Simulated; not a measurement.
NiPt:

```
CELL_PARAMETERS angstrom
2.70994 0.00000 0.00000
0.00000 2.70994 0.00000
0.00000 0.00000 3.57832
ATOMIC_POSITIONS crystal
Pt 0.00000 0.00000 0.00000
Ni 0.50000 0.50000 0.50000
```

The cell comes from a database or a generator and needn't be the stable form of this composition.

Base run:

| Item | Value |
| --- | --- |
| Program | unnamed code |
| Functional | PBEsol |
| Potentials or basis | built-in PAW |
| Cutoff | 420 eV (not typed: the program's choice for these potentials) |
| k mesh | 10 × 10 × 8 |
| Occupations | fermi-dirac, width 0.05 eV |
| Spin | non-collinear spin, ferromagnetic start, spin-orbit coupling |
| Starting moments | [[0.0, 0.0, 0.0], [1.0, 0.0, 0.0]] μB |

Its results: band gap on the k mesh none (metal or under the smearing width); pressure -5.9 GPa; net moment 0.95 μB per cell.

The run is repeated on the same cell with these changes: spin from non-collinear spin, ferromagnetic start, spin-orbit coupling to collinear spin, ferromagnetic start; potential files from those of the base run to others of the same set; moments at the start from [0.0, 0.0, 0.0, 1.0, 0.0, 0.0] to [0.0, 1.0]. What comes out?

Band gap on the k mesh none (metal or under the smearing width); pressure -5.4 GPa; net moment 1.10 μB per cell; site moments Pt +0.36; Ni +0.76 μB.

Caveats: the PAW data sets come from PBE, with cores solved anew for the run's functional, which leaves a small shift of forces and pressure; the thresholds are loose for stress (some runs); spin-orbit coupling is left out, which moves the levels of the heavy elements (some runs).

Wall times with 2 atoms in the input: PBEsol band structure, 10 s; PBEsol band structure with spin-orbit coupling, 65 s. They ran on 2 threads of Arm Neoverse V1. Launch command: `dft run input.yaml --threads 2 --pin off --max-ram 5632MiB --backend cpu --events-out ev --progress --plain --runs-dir out`. The times give a sense of scale, and aren't a controlled comparison. The hosts were shared, so the times are rough. The program was a development build.
